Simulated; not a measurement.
A plane-wave DFT run (scalar-relativistic PAW potentials unless the input names others): input and command.

```yaml
crystal:
  lattice:
    - [2.8147782361, 0.0, 0.0]
    - [-1.4073891181, 2.4376694585, 0.0]
    - [0.5545077741, 0.0, 9.2417962351]
  atoms:
    - { symbol: Al, position: [0.0, 0.0, 0.0] }
    - { symbol: Al, position: [0.3304010303, 0.6608020605, 0.25] }
    - { symbol: Al, position: [0.0, 0.0, 0.5] }
    - { symbol: Al, position: [0.6695989697, 0.3391979395, 0.75] }
basis:
  ecutwfc: "520 ev"
kpoints:
  mp_grid: { grid: [24, 24, 6] }
hamiltonian:
  xc: pbe
  dispersion: d3bj
scf:
  occupations: { method: gaussian, width: 0.1 }
  max_iter: 60
output:
  forces: true
  eigenvalues: true
  stress: true
```

```bash
dft run input.yaml --threads 1 --pin off --max-ram 2560MiB --backend cpu --events-out ev --progress --plain --runs-dir out
```

Problem. Will this input run?

Solution. The program refuses it, because of a cutoff in the wrong unit (basis.ecutwfc: 420 → "520 ev"). With the sound run's settings it is accepted.

Abridged log:
```
Error: YAML parse error: error: line 12 column 12: unknown unit factor `ev` — a unit is read by its exact case: `eV` is a unit here, `ev` is not
  --> <input>:12:12
   |
10 |     - { symbol: Al, position: [0.6695989697, 0.3391979395, 0.75] }
11 | basis:
12 |   ecutwfc: "520 ev"
   |            ^ unknown unit factor `ev` — a unit is read by its exact case: `eV` is a unit here, `ev` is not
13 | kpoints:
14 |   mp_grid: { grid: [24, 24, 6] }
   |
```